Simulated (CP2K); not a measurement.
## TaP: single point with PBE

TaP:

```xyz
4
Lattice="6.1665 0.0000 0.0000 4.3737 4.3471 0.0000 -5.2701 -2.1735 2.3511" Properties=species:S:1:pos:R:3 pbc="T T T"
Ta    7.8905    3.3093    0.0031
Ta    4.8357    3.2771    1.1740
P     1.7321    0.7332   -0.0054
P     4.8172    0.7260    1.1313
```

The cell is a database's computed one.

The cell isn't the ideal one: atoms moved at random, drawn with an rms of 0.05 Å.

```
Program                             : CP2K 2026.2
Task                                : single point
Functional                          : PBE
Potentials or basis                 : POTENTIAL_UZH Ta GTH-PBE-q13, P GTH-PBE-q5; TZVP-MOLOPT-PBE-GTH basis
Density cutoff                      : 6123 eV
k mesh                              : 11 × 11 × 11
Occupations                         : fermi-dirac, width 0.05 eV
Spin                                : no spin polarisation
SCF solver                          : diagonalisation with k points
Quickstep method                    : GPW
EPS_DEFAULT                         : 1.0E-10
EPS_SCF                             : 1.0E-6
MAX_SCF                             : 100
SCF_GUESS                           : ATOMIC
k points reduced by the point group : yes
Mesh centred on Gamma               : yes
CHOLESKY                            : OFF
EPS_EIGVAL                          : 1.0E-7
MIXING METHOD                       : BROYDEN_MIXING
MIXING ALPHA                        : 0.4
NBUFFER                             : 8
NGRIDS                              : 5
Basis sets                          : Ta TZVP-MOLOPT-PBE-GTH-q13, P TZVP-MOLOPT-PBE-GTH-q5
Potentials                          : Ta GTH-PBE-q13 of POTENTIAL_UZH, P GTH-PBE-q5 of POTENTIAL_UZH
ADDED_MOS                           : [20]
REL_CUTOFF (Ry)                     : 60 Ry
MIXING BETA (1/bohr)                : 1.5 1/bohr
CUTOFF of the grids                 : 450 Ry
```

- Pressure: 1.1 GPa
- Largest force: 0.821 eV/Å
- Band gap on the k mesh: none (metal or under the smearing width)
- Mulliken charges: Ta +0.09; P -0.09 e
- Hirshfeld charges: Ta +0.13; P -0.13 e

Forces on the atoms (eV/Å):
```
Ta  -0.069 -0.702 -0.328
Ta  -0.638 -0.096 -0.362
P    0.341  0.397  0.074
P    0.367  0.401  0.616
```

Stress tensor (GPa, compression positive):
```
1.66 0.58 0.46
0.58 0.93 0.02
0.46 0.02 0.73
```

Levels at points of the mesh, in eV from the Fermi level:
```csv
k point,band 15,band 16,band 17,band 18,band 19,band 20,band 21,band 22
"(0.00, 0.00, 0.00)",-2.44,-1.97,-1.62,-1.59,1.12,2.11,2.55,3.02
```

Run time: 6.7 min on 1 thread of AMD EPYC 9R14 (Zen 4), with other jobs on the host, peak memory 1.4 GiB.

Caveat: Mulliken charges move with the basis; the basis of atomic orbitals isn't converged, which shifts pressures, moduli and gaps. The run has no spin-orbit coupling, so splittings on Ta are missing.
